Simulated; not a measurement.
Wanted: the native input for a run.

- Task: band structure
- Functional: PBEsol
- Potentials or basis: built-in PAW
- Cutoff: 420 eV (not typed: the program's choice for these potentials)
- k mesh: 7 × 7 × 7
- Occupations: fermi-dirac, width 0.05 eV
- Spin: spin-orbit coupling, no magnetisation
- Path: [["G", "X", "W", "K", "G", "L", "U", "W", "L", "K"], ["U", "X"]]
- Points for each segment of the path: 14

BeSe:

```xyz
2
Lattice="0.0000 2.5350 2.5350 2.5350 0.0000 2.5350 2.5350 2.5350 0.0000" Properties=species:S:1:pos:R:3 pbc="T T T"
Se    3.8025    3.8025    3.8025
Be    0.0000    0.0000    0.0000
```

One way to write it, as run:

input.yaml

```yaml
crystal:
  lattice:
    - [0.0, 2.535, 2.535]
    - [2.535, 0.0, 2.535]
    - [2.535, 2.535, 0.0]
  atoms:
    - { symbol: Se, position: [0.75, 0.75, 0.75] }
    - { symbol: Be, position: [0.0, 0.0, 0.0] }
hamiltonian:
  xc: pbesol
  pseudopotentials: { kind: paw_fr }
magnetization:
  noncollinear: true
  spin_orbit: true
kpoints:
  mp_grid: { grid: [7, 7, 7] }
  band_path:
    path:
      - [[0.0, 0.0, 0.0], [0.5, 0.0, 0.5], [0.5, 0.25, 0.75], [0.375, 0.375, 0.75], [0.0, 0.0, 0.0], [0.5, 0.5, 0.5], [0.625, 0.25, 0.625], [0.5, 0.25, 0.75], [0.5, 0.5, 0.5], [0.375, 0.375, 0.75]]
      - [[0.625, 0.25, 0.625], [0.5, 0.0, 0.5]]
    npoints: 14
scf:
  occupations: { method: fermi_dirac, width: 0.05 }
  n_extra_bands: 6
output:
  forces: true
  stress: true
  eigenvalues: true
  fatbands: true
```

Potentials or basis: built-in PAW.

Command:

```console
$ dft run input.yaml --threads 2 --pin off --max-ram 5632MiB --backend cpu --events-out ev --progress --plain --runs-dir out
```

Results of the run:

```json
{
 "Pressure": "3.0 GPa",
 "Band gap on the k mesh": "2.38 eV, indirect (least direct gap 4.40 eV)",
 "Band gap along the path": "2.24 eV, indirect (least direct gap 4.40 eV)"
}
```

Caveat: the k mesh misses the band edges, so the gap on the mesh is wider than the one along the path; the PAW data sets come from PBE, with cores solved anew for the run's functional, which leaves a small shift of forces and pressure.

Run time: 15 s on 2 threads of Intel(R) Xeon(R) Processor @ 2.50GHz (Skylake/Cascade Lake) (shared host), peak memory 0.43 GiB.
